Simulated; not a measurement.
# AlP: stiffness from strained cells, part 2 of 4

Aim: the elastic tensor from the stress of slightly strained cells, and the moduli that follow. Runs: cell and atoms relaxed (PAW); reference run (PAW); cell relaxed at 10 GPa (PAW); at 10 GPa (PAW).

DFT PBEsol. Earlier steps stand in the parts before.

## (3) Reference run, PAW

The COD entry's cell or inner coordinates are ideal or old and differ from later refinements, so a difference from it is no clean test against experiment.

Contents of input.yaml:

```yaml
crystal:
  lattice:
    - [0.0, 2.73512181386, 2.73512181386]
    - [2.73512181386, 0.0, 2.73512181386]
    - [2.73512181386, 2.73512181386, 0.0]
  atoms:
    - { symbol: Al, position: [0.0, 0.0, 0.0] }
    - { symbol: P, position: [0.75, 0.75, 0.75] }
kpoints:
  mp_grid: { grid: [8, 8, 8] }
scf:
  occupations: { method: fixed }
hamiltonian:
  xc: pbesol
  pseudopotentials: { kind: paw }
elastic:
  mode: relaxed_ion
  stencil: two_point
  amplitude: 0.008
```

Launch:

```bash
$ dft run input.yaml --threads 1 --pin off --max-ram 2560MiB --backend cpu --events-out ev --progress --plain --runs-dir out
```

Log:

```text
Engine: dft
Pseudopotentials: kind: paw
Pseudopotential: Al, paw, valence charge 3, recommended cutoff 420 eV (normal), Al.paw
Pseudopotential: P, paw, valence charge 5, recommended cutoff 420 eV (normal), P.paw
Functional definition: PBEsol
  exchange = pbesol_x
  correlation = pbesol_c
Crystal: 2 atoms, lattice volume = 40.922 Å³
Basis set: ecut = 420 eV, 821 PW (Γ), exchange–correlation on 54×54×54 points (8 copies of the dense FFT grid, shifted against one another)
Bands: 8, of which v1, the nominal top of the filled ones, is band 4 counted from 1 (3 counted from 0)
Symmetry: 24 space group operations
Space group: F-43m (ITA 216), of the structure as read, at distance tolerance 3.4e-5 Å
k-points: 29 of 512 (time reversal used)
Non-local potential: Al, projectors of the file, l = 0: 2, l = 1: 2, l = 2: 1
Non-local potential: P, projectors of the file, l = 0: 2, l = 1: 2, l = 2: 2
PAW form: soft (Blöchl's): semilocal exchange-correlation on the pseudo side does not see the compensation charge
PAW frozen core: Al, regenerated for the run's functional, and the local potential with it (the file was generated under x = pbe(κ = 0.804, μ = 0.2195149727645171), c = pbe(β = 0.06672455060314922))
PAW frozen core: P, regenerated for the run's functional, and the local potential with it (the file was generated under x = pbe(κ = 0.804, μ = 0.2195149727645171), c = pbe(β = 0.06672455060314922))
PAW one-centre angular grid: Al, 110 points (default); XC on 64 Gauss nodes
PAW one-centre angular grid: P, 110 points (default); XC on 64 Gauss nodes
Initial density: superposition of atomic densities (neutral atoms: chi_scale 0, normalization atom), corrected by the library's trained network
Initial wavefunctions: pseudopotential atomic-orbital guess
Functional: x = pbesol(κ = 0.804, μ = 0.12345679012345678), c = pbesol(β = 0.046)
SCF iter   1: F=—  HF=-1265.737098 eV  |F-HF|=—  |Δ(HF+E_count)|=         —  Δρ=3.58e-3  dr2=9.39e-3  ethr=1.77e-3  ⟨swp⟩=5.3  Hψ=1695  notcnv=0  defer=51
preconditioner: auto → none  [insulator: Δε(μ)=1.394 eV  Ē_g=9.865 eV  n_scr=8 (ndim 8)  ℏωp=16.4 eV  f_vac=0.000  ε∞_Penn≈3.8]
SCF iter   2: F=—  HF=-1265.734462 eV  |F-HF|=—  |Δ(HF+E_count)|=   2.64e-3  Δρ=1.05e-3  dr2=4.60e-4  ethr=1.17e-4  ⟨swp⟩=2.9  Hψ=614  notcnv=0  defer=52
SCF iter   3: F=—  HF=-1265.734470 eV  |F-HF|=—  |Δ(HF+E_count)|=   8.14e-6  Δρ=3.98e-4  dr2=6.10e-5  ethr=5.75e-6  ⟨swp⟩=2.5  Hψ=341  notcnv=0  defer=55
SCF iter   4: F=—  HF=-1265.734472 eV  |F-HF|=—  |Δ(HF+E_count)|=   1.67e-6  Δρ=5.47e-5  dr2=7.18e-7  ethr=7.62e-7  ⟨swp⟩=2.2  Hψ=337  notcnv=0  defer=49
SCF iter   5: F=—  HF=-1265.734474 eV  |F-HF|=—  |Δ(HF+E_count)|=   1.84e-6  Δρ=3.09e-6  dr2=3.52e-9  ethr=8.97e-9  ⟨swp⟩=2.5  Hψ=331  notcnv=0  defer=46
SCF iter   6: F=—  HF=-1265.734474 eV  |F-HF|=—  |Δ(HF+E_count)|=   4.65e-9  Δρ=5.16e-7  dr2=6.81e-11  ethr=4.40e-11  ⟨swp⟩=2.4  Hψ=361  notcnv=0  defer=46
SCF iter   7: F=—  HF=-1265.734474 eV  |F-HF|=—  |Δ(HF+E_count)|=  1.02e-11  Δρ=2.77e-8  dr2=4.26e-13  ethr=8.52e-13 (applied; sched 1.00e-12)  ⟨swp⟩=2.6  Hψ=338  notcnv=0  defer=46
SCF iter   8: F=-1265.734474 eV  HF=-1265.734474 eV  |F-HF|=0.00e0  |Δ(HF+E_count)|=  2.27e-13  Δρ=3.53e-9  dr2=7.28e-15  ethr=1.00e-12  ⟨swp⟩=8.7  Hψ=1617  notcnv=0
SCF 1 converged in 8 iterations: F = -1265.734474 eV  dr2 = 7.28e-15
Crystal: 2 atoms, lattice volume = 40.595 Å³
Basis set: ecut = 420 eV, 797 PW (Γ), exchange–correlation on 54×54×54 points (8 copies of the dense FFT grid, shifted against one another)
Symmetry: 8 space group operations
k-points: 59 of 512 (time reversal used)
Initial density: handed on by an earlier stage of this run
Initial wavefunctions: those handed on with the density
iter 1 solved again at ethr=2.18e-6 eV; its pass at ethr=3.10e-3 eV (dr2=1.74e-4 eV) is discarded
SCF iter   1: F=—  HF=-1265.733457 eV  |F-HF|=—  |Δ(HF+E_count)|=         —  Δρ=5.84e-4  dr2=1.92e-4  ethr=2.18e-6  ⟨swp⟩=3.3  Hψ=3837  notcnv=0  defer=114
preconditioner: auto → none  [insulator: Δε(μ)=1.392 eV  Ē_g=9.931 eV  n_scr=8 (ndim 8)  ℏωp=16.5 eV  f_vac=0.000  ε∞_Penn≈3.8]
SCF iter   2: F=—  HF=-1265.733407 eV  |F-HF|=—  |Δ(HF+E_count)|=   4.96e-5  Δρ=2.39e-4  dr2=2.19e-5  ethr=2.18e-6  ⟨swp⟩=2.1  Hψ=708  notcnv=0  defer=99
SCF iter   3: F=—  HF=-1265.733394 eV  |F-HF|=—  |Δ(HF+E_count)|=   1.36e-5  Δρ=6.54e-5  dr2=1.85e-6  ethr=2.74e-7  ⟨swp⟩=2.0  Hψ=636  notcnv=0  defer=95
SCF iter   4: F=—  HF=-1265.733395 eV  |F-HF|=—  |Δ(HF+E_count)|=   1.11e-6  Δρ=1.40e-5  dr2=4.89e-8  ethr=2.31e-8  ⟨swp⟩=2.4  Hψ=723  notcnv=0  defer=94
SCF iter   5: F=—  HF=-1265.733395 eV  |F-HF|=—  |Δ(HF+E_count)|=   9.51e-8  Δρ=7.12e-7  dr2=1.59e-10  ethr=6.11e-10  ⟨swp⟩=2.4  Hψ=661  notcnv=0  defer=96
SCF iter   6: F=—  HF=-1265.733395 eV  |F-HF|=—  |Δ(HF+E_count)|=  2.05e-10  Δρ=1.34e-7  dr2=6.42e-12  ethr=1.99e-12  ⟨swp⟩=2.1  Hψ=716  notcnv=0  defer=96
SCF iter   7: F=-1265.733395 eV  HF=-1265.733395 eV  |F-HF|=0.00e0  |Δ(HF+E_count)|=  4.55e-13  Δρ=1.04e-8  dr2=4.15e-14  ethr=1.00e-12  ⟨swp⟩=4.0  Hψ=2043  notcnv=0
SCF 2 converged in 7 iterations: F = -1265.733395 eV  dr2 = 4.15e-14
Crystal: 2 atoms, lattice volume = 41.250 Å³
Basis set: ecut = 420 eV, 837 PW (Γ), exchange–correlation on 54×54×54 points (8 copies of the dense FFT grid, shifted against one another)
iter 1 solved again at ethr=5.41e-10 eV; its pass at ethr=3.10e-3 eV (dr2=4.33e-8 eV) is discarded
SCF iter   1: F=—  HF=-1265.733469 eV  |F-HF|=—  |Δ(HF+E_count)|=         —  Δρ=1.16e-5  dr2=4.78e-8  ethr=5.41e-10  ⟨swp⟩=3.2  Hψ=3667  notcnv=0  defer=87
preconditioner: auto → none  [insulator: Δε(μ)=1.441 eV  Ē_g=9.851 eV  n_scr=8 (ndim 8)  ℏωp=16.4 eV  f_vac=0.000  ε∞_Penn≈3.8]
SCF iter   2: F=—  HF=-1265.733456 eV  |F-HF|=—  |Δ(HF+E_count)|=   1.33e-5  Δρ=5.85e-6  dr2=9.97e-9  ethr=5.41e-10  ⟨swp⟩=2.1  Hψ=661  notcnv=0  defer=87
SCF iter   3: F=—  HF=-1265.733456 eV  |F-HF|=—  |Δ(HF+E_count)|=   7.94e-9  Δρ=8.45e-7  dr2=3.30e-10  ethr=1.25e-10  ⟨swp⟩=1.8  Hψ=600  notcnv=0  defer=87
SCF iter   4: F=—  HF=-1265.733456 eV  |F-HF|=—  |Δ(HF+E_count)|=  5.91e-11  Δρ=1.71e-7  dr2=1.21e-11  ethr=4.12e-12  ⟨swp⟩=2.4  Hψ=687  notcnv=0  defer=87
SCF iter   5: F=—  HF=-1265.733456 eV  |F-HF|=—  |Δ(HF+E_count)|=  1.14e-12  Δρ=4.75e-8  dr2=7.18e-13  ethr=1.52e-13 (applied; sched 1.00e-12)  ⟨swp⟩=2.7  Hψ=713  notcnv=0  defer=87
SCF iter   6: F=-1265.733456 eV  HF=-1265.733456 eV  |F-HF|=0.00e0  |Δ(HF+E_count)|=  6.82e-13  Δρ=1.30e-8  dr2=5.33e-14  ethr=1.00e-12  ⟨swp⟩=5.0  Hψ=1552  notcnv=0
SCF 3 converged in 6 iterations: F = -1265.733456 eV  dr2 = 5.33e-14
Symmetry: 4 space group operations
k-points: 95 of 512 (time reversal used)
Initial wavefunctions: pseudopotential atomic-orbital guess (no wavefunctions were taken with the density)
iter 1 solved again at ethr=3.10e-5 eV; its pass at ethr=3.10e-3 eV (dr2=2.48e-3 eV) is discarded
SCF iter   1: F=—  HF=-1265.734879 eV  |F-HF|=—  |Δ(HF+E_count)|=         —  Δρ=1.92e-3  dr2=2.48e-3  ethr=3.10e-5  ⟨swp⟩=2.3  Hψ=7402  notcnv=0  defer=188
preconditioner: auto → none  [insulator: Δε(μ)=1.440 eV  Ē_g=9.890 eV  n_scr=8 (ndim 8)  ℏωp=16.4 eV  f_vac=0.000  ε∞_Penn≈3.8]
SCF iter   2: F=—  HF=-1265.733848 eV  |F-HF|=—  |Δ(HF+E_count)|=   1.03e-3  Δρ=5.65e-4  dr2=1.89e-4  ethr=3.10e-5  ⟨swp⟩=3.0  Hψ=1297  notcnv=0  defer=190
SCF iter   3: F=—  HF=-1265.733770 eV  |F-HF|=—  |Δ(HF+E_count)|=   7.73e-5  Δρ=7.96e-5  dr2=2.16e-6  ethr=2.36e-6  ⟨swp⟩=2.3  Hψ=1153  notcnv=0  defer=189
SCF iter   4: F=—  HF=-1265.733759 eV  |F-HF|=—  |Δ(HF+E_count)|=   1.12e-5  Δρ=2.47e-5  dr2=1.40e-7  ethr=2.70e-8  ⟨swp⟩=2.2  Hψ=1011  notcnv=0  defer=168
SCF iter   5: F=—  HF=-1265.733759 eV  |F-HF|=—  |Δ(HF+E_count)|=   5.68e-7  Δρ=3.90e-6  dr2=4.87e-9  ethr=1.76e-9  ⟨swp⟩=2.5  Hψ=1090  notcnv=0  defer=136
SCF iter   6: F=—  HF=-1265.733759 eV  |F-HF|=—  |Δ(HF+E_count)|=  8.09e-10  Δρ=1.31e-6  dr2=1.17e-9  ethr=6.09e-11  ⟨swp⟩=2.5  Hψ=1224  notcnv=0  defer=136
SCF iter   7: F=—  HF=-1265.733759 eV  |F-HF|=—  |Δ(HF+E_count)|=  3.74e-10  Δρ=5.51e-7  dr2=1.88e-10  ethr=1.46e-11  ⟨swp⟩=2.2  Hψ=1105  notcnv=0  defer=136
SCF iter   8: F=—  HF=-1265.733759 eV  |F-HF|=—  |Δ(HF+E_count)|=  7.37e-11  Δρ=8.81e-8  dr2=4.24e-12  ethr=2.35e-12  ⟨swp⟩=2.1  Hψ=1106  notcnv=0  defer=136
SCF iter   9: F=-1265.733759 eV  HF=-1265.733759 eV  |F-HF|=2.27e-13  |Δ(HF+E_count)|=  1.59e-12  Δρ=7.95e-9  dr2=3.75e-14  ethr=1.00e-12  ⟨swp⟩=4.2  Hψ=3284  notcnv=0
SCF 4 converged in 9 iterations: F = -1265.733759 eV  dr2 = 3.75e-14
relax step   1: F+E_penalty+E_count = -1265.73375865 eV  Δ(F+E_penalty+E_count) = +0.000e0 eV  max|allowed force component| = 6.728e-2 eV/Å  Δτ_max = 0.0000 Å  (9 SCF iters, accepted)
iter 1 solved again at ethr=1.33e-7 eV; its pass at ethr=3.10e-3 eV (dr2=1.07e-5 eV) is discarded
SCF iter   1: F=—  HF=-1265.733966 eV  |F-HF|=—  |Δ(HF+E_count)|=         —  Δρ=1.65e-4  dr2=1.19e-5  ethr=1.33e-7  ⟨swp⟩=2.7  Hψ=5815  notcnv=0  defer=189
preconditioner: auto → none  [insulator: Δε(μ)=1.422 eV  Ē_g=9.889 eV  n_scr=8 (ndim 8)  ℏωp=16.4 eV  f_vac=0.000  ε∞_Penn≈3.8]
SCF iter   2: F=—  HF=-1265.733951 eV  |F-HF|=—  |Δ(HF+E_count)|=   1.46e-5  Δρ=6.69e-5  dr2=1.19e-6  ethr=1.33e-7  ⟨swp⟩=2.1  Hψ=1055  notcnv=0  defer=140
SCF iter   3: F=—  HF=-1265.733951 eV  |F-HF|=—  |Δ(HF+E_count)|=   1.19e-7  Δρ=1.74e-5  dr2=8.24e-8  ethr=1.49e-8  ⟨swp⟩=1.0  Hψ=761  notcnv=0  defer=142
SCF iter   4: F=—  HF=-1265.733951 eV  |F-HF|=—  |Δ(HF+E_count)|=   2.00e-9  Δρ=6.88e-7  dr2=1.10e-10  ethr=1.03e-9  ⟨swp⟩=2.0  Hψ=963  notcnv=0  defer=142
SCF iter   5: F=—  HF=-1265.733951 eV  |F-HF|=—  |Δ(HF+E_count)|=  5.22e-10  Δρ=3.73e-7  dr2=4.45e-11  ethr=1.37e-12  ⟨swp⟩=3.0  Hψ=1357  notcnv=0  defer=142
SCF iter   6: F=—  HF=-1265.733951 eV  |F-HF|=—  |Δ(HF+E_count)|=  7.73e-12  Δρ=5.68e-8  dr2=1.36e-12  ethr=5.57e-13 (applied; sched 1.00e-12)  ⟨swp⟩=2.6  Hψ=1139  notcnv=0  defer=142
SCF iter   7: F=—  HF=-1265.733951 eV  |F-HF|=—  |Δ(HF+E_count)|=  2.27e-13  Δρ=4.30e-8  dr2=7.66e-13  ethr=1.00e-12  ⟨swp⟩=5.0  Hψ=2574  notcnv=0
SCF iter   8: F=-1265.733951 eV  HF=-1265.733951 eV  |F-HF|=6.82e-13  |Δ(HF+E_count)|=  2.27e-13  Δρ=9.78e-9  dr2=3.75e-14  ethr=1.00e-12  ⟨swp⟩=3.0  Hψ=2936  notcnv=0
SCF 5 converged in 8 iterations: F = -1265.733951 eV  dr2 = 3.75e-14
relax step   2: F+E_penalty+E_count = -1265.73395080 eV  Δ(F+E_penalty+E_count) = -1.922e-4 eV  max|allowed force component| = 2.613e-2 eV/Å  Δτ_max = 0.0021 Å  (8 SCF iters, accepted)
SCF iter   1: F=—  HF=-1265.733998 eV  |F-HF|=—  |Δ(HF+E_count)|=         —  Δρ=1.04e-4  dr2=4.73e-6  ethr=5.99e-7  ⟨swp⟩=4.7  Hψ=4445  notcnv=0  defer=190
preconditioner: auto → none  [insulator: Δε(μ)=1.414 eV  Ē_g=9.889 eV  n_scr=8 (ndim 8)  ℏωp=16.4 eV  f_vac=0.000  ε∞_Penn≈3.8]
SCF iter   2: F=—  HF=-1265.733985 eV  |F-HF|=—  |Δ(HF+E_count)|=   1.33e-5  Δρ=4.28e-5  dr2=4.95e-7  ethr=5.91e-8  ⟨swp⟩=1.3  Hψ=1562  notcnv=0  defer=147
SCF iter   3: F=—  HF=-1265.733985 eV  |F-HF|=—  |Δ(HF+E_count)|=   7.02e-8  Δρ=1.05e-5  dr2=2.93e-8  ethr=6.19e-9  ⟨swp⟩=1.6  Hψ=833  notcnv=0  defer=107
SCF iter   4: F=—  HF=-1265.733985 eV  |F-HF|=—  |Δ(HF+E_count)|=   1.58e-9  Δρ=6.39e-7  dr2=1.00e-10  ethr=3.67e-10  ⟨swp⟩=1.9  Hψ=952  notcnv=0  defer=107
SCF iter   5: F=—  HF=-1265.733985 eV  |F-HF|=—  |Δ(HF+E_count)|=  4.71e-11  Δρ=1.27e-7  dr2=9.61e-12  ethr=1.25e-12  ⟨swp⟩=2.5  Hψ=1246  notcnv=0  defer=107
SCF iter   6: F=—  HF=-1265.733985 eV  |F-HF|=—  |Δ(HF+E_count)|=  2.73e-12  Δρ=3.66e-8  dr2=6.94e-13  ethr=1.20e-13 (applied; sched 1.00e-12)  ⟨swp⟩=2.1  Hψ=1115  notcnv=0  defer=107
SCF iter   7: F=-1265.733985 eV  HF=-1265.733985 eV  |F-HF|=9.09e-13  |Δ(HF+E_count)|=  4.55e-13  Δρ=5.78e-9  dr2=8.38e-15  ethr=1.00e-12  ⟨swp⟩=5.0  Hψ=2543  notcnv=0
SCF 6 converged in 7 iterations: F = -1265.733985 eV  dr2 = 8.38e-15
relax step   3: F+E_penalty+E_count = -1265.73398494 eV  Δ(F+E_penalty+E_count) = -3.414e-5 eV  max|allowed force component| = 3.281e-6 eV/Å  Δτ_max = 0.0013 Å  (7 SCF iters, accepted)
[... 23 lines left out ...]
relax step   1: F+E_penalty+E_count = -1265.73375865 eV  Δ(F+E_penalty+E_count) = +0.000e0 eV  max|allowed force component| = 6.728e-2 eV/Å  Δτ_max = 0.0000 Å  (9 SCF iters, accepted)
iter 1 solved again at ethr=3.57e-7 eV; its pass at ethr=3.10e-3 eV (dr2=2.85e-5 eV) is discarded
SCF iter   1: F=—  HF=-1265.734005 eV  |F-HF|=—  |Δ(HF+E_count)|=         —  Δρ=2.70e-4  dr2=3.18e-5  ethr=3.57e-7  ⟨swp⟩=3.3  Hψ=5943  notcnv=0  defer=190
preconditioner: auto → none  [insulator: Δε(μ)=1.413 eV  Ē_g=9.889 eV  n_scr=8 (ndim 8)  ℏωp=16.4 eV  f_vac=0.000  ε∞_Penn≈3.8]
SCF iter   2: F=—  HF=-1265.733985 eV  |F-HF|=—  |Δ(HF+E_count)|=   1.96e-5  Δρ=1.09e-4  dr2=3.20e-6  ethr=3.57e-7  ⟨swp⟩=2.1  Hψ=1065  notcnv=0  defer=153
SCF iter   3: F=—  HF=-1265.733985 eV  |F-HF|=—  |Δ(HF+E_count)|=   7.58e-8  Δρ=2.84e-5  dr2=2.19e-7  ethr=3.99e-8  ⟨swp⟩=1.0  Hψ=762  notcnv=0  defer=148
SCF iter   4: F=—  HF=-1265.733985 eV  |F-HF|=—  |Δ(HF+E_count)|=   3.91e-8  Δρ=1.12e-6  dr2=2.72e-10  ethr=2.74e-9  ⟨swp⟩=2.0  Hψ=955  notcnv=0  defer=153
SCF iter   5: F=—  HF=-1265.733985 eV  |F-HF|=—  |Δ(HF+E_count)|=   1.25e-9  Δρ=5.45e-7  dr2=8.53e-11  ethr=3.40e-12  ⟨swp⟩=3.0  Hψ=1343  notcnv=0  defer=153
SCF iter   6: F=—  HF=-1265.733985 eV  |F-HF|=—  |Δ(HF+E_count)|=  1.14e-12  Δρ=2.83e-7  dr2=3.30e-11  ethr=1.07e-12  ⟨swp⟩=2.1  Hψ=1073  notcnv=0  defer=153
SCF iter   7: F=—  HF=-1265.733985 eV  |F-HF|=—  |Δ(HF+E_count)|=  9.09e-12  Δρ=1.15e-7  dr2=5.14e-12  ethr=4.12e-13 (applied; sched 1.00e-12)  ⟨swp⟩=1.6  Hψ=898  notcnv=0  defer=153
SCF iter   8: F=-1265.733985 eV  HF=-1265.733985 eV  |F-HF|=4.55e-13  |Δ(HF+E_count)|=  1.36e-12  Δρ=9.77e-9  dr2=4.08e-14  ethr=1.00e-12  ⟨swp⟩=4.0  Hψ=3160  notcnv=0
SCF 9 converged in 8 iterations: F = -1265.733985 eV  dr2 = 4.08e-14
relax step   2: F+E_penalty+E_count = -1265.73398494 eV  Δ(F+E_penalty+E_count) = -2.263e-4 eV  max|allowed force component| = 5.031e-6 eV/Å  Δτ_max = 0.0034 Å  (8 SCF iters, accepted)
iter 1 solved again at ethr=3.08e-12 eV; its pass at ethr=3.10e-3 eV (dr2=2.46e-10 eV) is discarded
SCF iter   1: F=—  HF=-1265.733997 eV  |F-HF|=—  |Δ(HF+E_count)|=         —  Δρ=1.06e-6  dr2=3.37e-10  ethr=3.08e-12  ⟨swp⟩=2.1  Hψ=5699  notcnv=0  defer=122
SCF iter   2: F=—  HF=-1265.733985 eV  |F-HF|=—  |Δ(HF+E_count)|=   1.19e-5  Δρ=6.72e-7  dr2=1.87e-10  ethr=3.08e-12  ⟨swp⟩=3.5  Hψ=1525  notcnv=0  defer=122
SCF iter   3: F=—  HF=-1265.733985 eV  |F-HF|=—  |Δ(HF+E_count)|=  3.82e-11  Δρ=3.99e-7  dr2=5.47e-11  ethr=2.33e-12  ⟨swp⟩=1.0  Hψ=762  notcnv=0  defer=122
SCF iter   4: F=—  HF=-1265.733985 eV  |F-HF|=—  |Δ(HF+E_count)|=  7.73e-12  Δρ=2.60e-7  dr2=2.12e-11  ethr=6.83e-13 (applied; sched 1.00e-12)  ⟨swp⟩=1.3  Hψ=806  notcnv=0  defer=122
SCF iter   5: F=—  HF=-1265.733985 eV  |F-HF|=—  |Δ(HF+E_count)|=  2.05e-12  Δρ=1.70e-7  dr2=8.59e-12  ethr=2.65e-13 (applied; sched 1.00e-12)  ⟨swp⟩=1.5  Hψ=819  notcnv=0  defer=122
SCF iter   6: F=—  HF=-1265.733985 eV  |F-HF|=—  |Δ(HF+E_count)|=  2.27e-13  Δρ=1.30e-7  dr2=4.99e-12  ethr=1.07e-13 (applied; sched 1.00e-12)  ⟨swp⟩=1.2  Hψ=786  notcnv=0  defer=122
SCF iter   7: F=—  HF=-1265.733985 eV  |F-HF|=—  |Δ(HF+E_count)|=  4.55e-13  Δρ=8.49e-8  dr2=2.15e-12  ethr=6.23e-14 (applied; sched 1.00e-12)  ⟨swp⟩=1.2  Hψ=794  notcnv=0  defer=122
SCF iter   8: F=—  HF=-1265.733985 eV  |F-HF|=—  |Δ(HF+E_count)|=  4.55e-13  Δρ=3.60e-8  dr2=3.75e-13  ethr=2.68e-14 (applied; sched 1.00e-12)  ⟨swp⟩=1.5  Hψ=919  notcnv=0  defer=122
SCF iter   9: F=-1265.733985 eV  HF=-1265.733985 eV  |F-HF|=2.27e-13  |Δ(HF+E_count)|=  2.27e-13  Δρ=1.75e-8  dr2=9.35e-14  ethr=1.00e-12  ⟨swp⟩=3.2  Hψ=2736  notcnv=0
SCF 10 converged in 9 iterations: F = -1265.733985 eV  dr2 = 9.35e-14
SCF converged after 8 iterations
Free energy (F): -1265.734474 eV
Harris-Foulkes:  -1265.734474 eV  (|F-HF|=0.00e0)
Internal energy: -1265.734474 eV  (E = F + TS)
E sigma→0 (E₀):  -1265.734474 eV
Fermi energy:    4.938166 eV
--- Per-component energies (eV) ---
  E_band       = 3.912724
  E_kinetic    = 93.503981
  E_local      = -82.472791  (includes V_loc(G=0)·N_el)
  E_nonlocal   = 44.858782
  E_hartree    = 24.693032
  E_xc         = -100.477702
  E_vxc        = -89.933206  (∫ρ·V_xc dr)
  E_paw        = -1009.067203  (= ΣΔE_a)
  E_vpaw       = -11.430107  (= ΣTr[D̂ρ^β])
  E_aug_tail   = 0.000001  (compensation charges beyond the density's cutoff)
  E_ewald      = -236.837808
  E_core_change = 0.065235  (= ΣΔE_core)
  E_smearing   = -0.000000  (= −TS)
  E_closure    = 0.000000  (closes the sum)
  Σ components = -1265.734474   (vs F -1265.734474, Δ=0.00e0)
--- Forces (eV/Å), atoms counted from 1 ---
  atom   1  Al    -0.00000000     0.00000000     0.00000000
  atom   2  P      0.00000000    -0.00000000     0.00000000
  max |Σ_I F_I| component: 3.70e-17 eV/Å
--- Stress (GPa, compression-positive) ---
        0.013017       0.000000      -0.000000
       -0.000000       0.013017       0.000000
       -0.000000       0.000000       0.013017
  P = ⅓ Tr σ = 0.0130 GPa (0.130 kbar)
--- Band table (eV; the first three rows and the last of 29) ---
  k-point 0: bands = ["-6.5516", "4.9382", "4.9382", "4.9382", "8.0881", "9.4345", "9.4345", "9.4345"]
  k-point 1: bands = ["-6.3794", "3.6990", "4.7895", "4.7895", "8.5312", "9.7170", "9.7170", "9.9331"]
  k-point 2: bands = ["-5.8941", "1.7440", "4.4950", "4.4950", "8.1589", "10.0164", "10.0164", "11.7380"]
  k-point 28: bands = ["-4.1567", "0.0162", "1.7397", "2.0976", "9.1512", "10.8088", "10.9643", "11.2086"]
--- Elastic constants: 2 strain directions × 2 members + reference (group order 24) ---
  dense FFT box of the reference and of every strained cell: 27×27×27
  strains applied: 11, 23; error gains: componentwise 1.00 (the most a stress slope's error grows in a printed constant), spectral 1.73 (1 for all six strains in a standard setting)
  C = ∂σ_k/∂η_j (tension-positive GPa; Voigt order 11 22 33 23 13 12):
       128.141     66.439     66.439      0.000     -0.000     -0.000
        66.439    128.141     66.439      0.000      0.000     -0.000
        66.439     66.439    128.141      0.000     -0.000     -0.000
         0.000      0.000      0.000     59.524     -0.000     -0.000
        -0.000      0.000      0.000      0.000     59.524      0.000
        -0.000      0.000      0.000      0.000      0.000     59.524
  reference stress σ⁰ (GPa):     -0.013     -0.013     -0.013     -0.000      0.000      0.000
  C* (energy form; C + prestress term) asymmetry max|C*_kj − C*_jk| = 1.421e-14 GPa — a small one proves nothing (zero by symmetry where the batch's group is 432, −43m or m−3m); a large one is finite-difference/SCF noise where every solve meets its electron count
  moduli (Voigt/Reuss/Hill, GPa): K = 87.01/87.01/87.01   G = 48.05/43.39/45.72   E = 116.72   ν = 0.276
  mechanically stable: yes (min eigenvalue of sym C = 59.52 GPa)
  strain η (Voigt 11):  stress-route row diagonal C_11 = 128.14 GPa, energy-path curvature d²(F+E_count+ΔE)/dδ²/Ω₀ = 128.18 GPa
         δ    σ_11 (GPa)             F (eV)   n_scf  n_hpsi   n_pw
    -8.000e-3      -1.0432       -1265.7333949       7    9771    817   relax 0 steps, max|allowed force component| 1.87e-16 eV/Å
     8.000e-3       1.0070       -1265.7334557       6    8329    837   relax 0 steps, max|allowed force component| 5.55e-17 eV/Å
  strain η (Voigt 23):  stress-route row diagonal C_44 = 59.52 GPa, energy-path curvature d²(F+E_count+ΔE)/dδ²/Ω₀ = 59.54 GPa
         δ    σ_23 (GPa)             F (eV)   n_scf  n_hpsi   n_pw
    -8.000e-3      -0.4762       -1265.7339849      10   15995    821   relax 3 steps, max|allowed force component| 3.28e-6 eV/Å
     8.000e-3       0.4762       -1265.7339849       9   15554    821   relax 2 steps, max|allowed force component| 5.03e-6 eV/Å
```

It took 29 s on 1 thread of Arm Neoverse V1, shared host; peak memory 0.34 GiB.

C in GPa (Voigt order xx, yy, zz, yz, xz, xy):

```
128.1  66.4  66.4   0.0   0.0   0.0
 66.4 128.1  66.4   0.0   0.0   0.0
 66.4  66.4 128.1   0.0   0.0   0.0
  0.0   0.0   0.0  59.5   0.0   0.0
  0.0   0.0   0.0   0.0  59.5   0.0
  0.0   0.0   0.0   0.0   0.0  59.5
```

(Continued in part 3 of 4.)
